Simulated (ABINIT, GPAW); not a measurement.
This is a calculation of CuAu3 for GPAW 26.7.0 (ASE script). Atoms were shifted at random by some hundredths of an Å from the given cell, which wasn't relaxed again for these runs. 

run.py

```python
from ase import Atoms
from ase.dft.bandgap import bandgap
from ase.io import write
from ase.units import GPa
from gpaw import GPAW, PW, setup_paths

setup_paths.insert(0, '.')

atoms = Atoms(['Au', 'Au', 'Au', 'Cu'],
              cell=[[3.98, 0.0, 0.0],
                    [0.0, 3.98, 0.0],
                    [0.0, 0.0, 3.98]],
              scaled_positions=[[0.52201, 0.499826, -0.003287],
                                [0.491349, -0.006604, 0.49211],
                                [0.004882, 0.496545, 0.483895],
                                [0.001037, 0.004599, 0.008342]],
              pbc=True)

calc = GPAW(mode=PW(600),
            xc='PBEsol',
            kpts={'size': (7, 7, 7), 'gamma': True},
            occupations={'name': 'fermi-dirac', 'width': 0.05},
            nbands=42,
            convergence={'density': 1e-05, 'energy': 1e-05},
            maxiter=150,
            txt='gpaw.txt')
atoms.calc = calc
energy = atoms.get_potential_energy()
forces = atoms.get_forces()
stress = atoms.get_stress()
calc.write('gs.gpw')
write('result.traj', atoms)
print(f'Energy: {energy:.6f} eV')
print('Forces (eV/A):')
print(forces.round(4))
print('Stress (GPa):', (stress / GPa).round(3))
print('Fermi level:', round(calc.get_fermi_level(), 4), 'eV')
print(f'Gap: {bandgap(calc)[0]:.4f} eV, direct: {bandgap(calc, direct=True)[0]:.4f} eV')
```

Potentials or basis: PAW data sets generated in the run's folder for this functional, pw.

The run is started by

```console
$ gpaw-setup -f PBEsol Au Cu
$ OMP_NUM_THREADS=1 python run.py
```

Question: What does the same run look like in ABINIT 10.8.3 (patched build)? Potentials or basis there: PseudoDojo NC SR PBEsol v0.4.1 standard, cutoff 1252 eV.

Answer: As run (cutoffs and basis follow the program's own potentials, and thresholds, step limits or extra output files can differ):

Contents of run.abi:

```
# Pseudopotentials
pp_dirpath "./"
pseudos "Au.upf, Cu.upf"

# Structure
acell 7.521109976 7.521109976 7.521109976
rprim
     1.0000000000     0.0000000000     0.0000000000
     0.0000000000     1.0000000000     0.0000000000
     0.0000000000     0.0000000000     1.0000000000
ntypat 2
znucl 79 29
natom 4
typat 1 1 1 2
xred
     0.5220100000     0.4998260000    -0.0032870000
     0.4913490000    -0.0066040000     0.4921100000
     0.0048820000     0.4965450000     0.4838950000
     0.0010370000     0.0045990000     0.0083420000
chkprim 0
chksymtnons 0
tolsym 1.0e-6

# Plane-wave basis
ecut 46.0

# k points
kptopt 1
ngkpt 7 7 7
nshiftk 1
shiftk 0.0 0.0 0.0

# Exchange and correlation
ixc -116133

# Bands and occupations
nband 46
occopt 3
tsmear 0.05 eV

# SCF cycle
nstep 100
tolvrs 1.0e-10

# Output
iomode 3
prtwf 0
prtden 0
prteig 0
prtebands 0
enunit 1
```

Potentials or basis: PseudoDojo NC SR PBEsol v0.4.1 standard.

Run with:

```bash
$ mpirun --bind-to none -np 4 abinit run.abi > log 2>&1
```

Both were run:

|  | GPAW | ABINIT |
| --- | --- | --- |
| Pressure | 2.5 GPa | -0.7 GPa |
| Largest force | 0.690 eV/Å | 0.621 eV/Å |

The potentials hold 44 and 76 valence electrons a cell.

The two runs disagree by more than potentials and bases usually give (in gap, levels, pressure or energy); the cause wasn't traced.

Pressure is positive in compression.

Wall time with 4 atoms in the input: PBEsol single point in GPAW, 4.8 min on one thread of Arm Neoverse V2. The times give a sense of scale. The hosts were shared, so the times are rough.
